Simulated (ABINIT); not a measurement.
Crystal: SnS2 (Berndtite-2T).

```xyz
3
Lattice="3.6390 0.0000 0.0000 -1.8195 3.1515 0.0000 0.0000 0.0000 5.8680" Properties=species:S:1:pos:R:3 pbc="T T T"
Sn    0.0000    0.0000    0.0000
S     1.8195    1.0505    4.4010
S     0.0000    2.1010    1.4670
```

Base run:

| Quantity | Value |
| --- | --- |
| Program | ABINIT 10.8.3 (patched build) |
| Functional | PBE |
| Potentials or basis | SPMS NC PBE v1.0 |
| Cutoff | 490 eV |
| k mesh | 6 × 6 × 4 |
| Occupations | fixed |
| Spin | no spin polarisation |

Its results: band gap on the k mesh 1.42 eV, indirect (least direct gap 1.91 eV); pressure 4.0 GPa; largest force 0.262 eV/Å.

The run is repeated on the same cell with these changes: functional from PBE to PBE0. What comes out?

Band gap on the k mesh 2.93 eV, indirect (least direct gap 3.31 eV); pressure -0.2 GPa; largest force 0.323 eV/Å.

PBE0 gives the wider gap, since exact exchange removes part of the self-interaction.

Caveats: spin-orbit coupling is left out, which moves the levels of the heavy elements; this functional lacks dispersion, which binds the layers, so the pressure and a relaxed spacing across them are unreliable; the potentials were made for another functional, which shifts forces and pressure (some runs).

A k mesh can miss the band edges.

Wall-clock times with 3 atoms in the input: PBE single point, 7 s; PBE0 single point, 43 min. They ran on 8 MPI ranks of Intel Xeon Platinum 8375C (Ice Lake). Launch command: `mpirun --bind-to none -np 8 abinit run.abi > log 2>&1`. This isn't a like-for-like benchmark. The hosts were shared with other jobs, which can slow a run.
